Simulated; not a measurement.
**YSb under changes of volume**

One of the cells (29.647 Å³/atom); the others are scaled copies at fixed shape and fractional positions:

```
CELL_PARAMETERS angstrom
0.00000 3.09500 3.09500
3.09500 0.00000 3.09500
3.09500 3.09500 0.00000
ATOMIC_POSITIONS crystal
Sb 0.00000 0.00000 0.00000
Y 0.50000 0.50000 0.50000
```

* Program: an electronic-structure code
* Functional: r2SCAN
* Potentials or basis: built-in PAW
* Cutoff: 500 eV (not typed: the program's choice for these potentials)
* k mesh: 8 × 8 × 8
* Occupations: fermi-dirac, width 0.05 eV
* Spin: no spin polarisation

| volume (Å³/atom) | energy over the lowest point (meV/atom) | pressure (GPa) |
| --- | --- | --- |
| 27.868 | ? | ? |
| 28.461 | 14.81 | 3.5 |
| 29.054 | 4.73 | 2.0 |
| 29.647 | 0.00 | 0.6 |
| 30.240 | 0.09 | -0.6 |
| 30.833 | 4.55 | -1.8 |
| 31.426 | 13.01 | -2.8 |

Q: What does the run at 27.868 Å³/atom give?

A: Energy over the lowest point 30.83 meV/atom; pressure 5.2 GPa.

Worked out: A Birch-Murnaghan fit of order 3 (a polynomial in V^(-2/3)) to the other rows has its minimum at 29.93 Å³/atom with B0 = V·E''(V) = 63 GPa and B' = 3.9. It gives 30.76 meV/atom at 27.868 Å³/atom, against the run's 30.83, and -dE/dV = 5.2 GPa, against 5.2.

Energies are extrapolated to zero smearing.

Caveats: the PAW data sets come from PBE, with cores solved anew for the run's functional, which leaves a small shift of forces and pressure.

Cost: 7 timed runs behind this (r2SCAN single point; inputs of 2 atoms) took 2.8 to 3.6 s of wall time each (median 3.3 s), on 2 threads of Arm Neoverse V1. Launch command: `dft run input.yaml --threads 2 --pin off --max-ram 5632MiB --backend cpu --events-out ev --progress --plain --runs-dir out`. The hosts were shared, and the program was a development build.
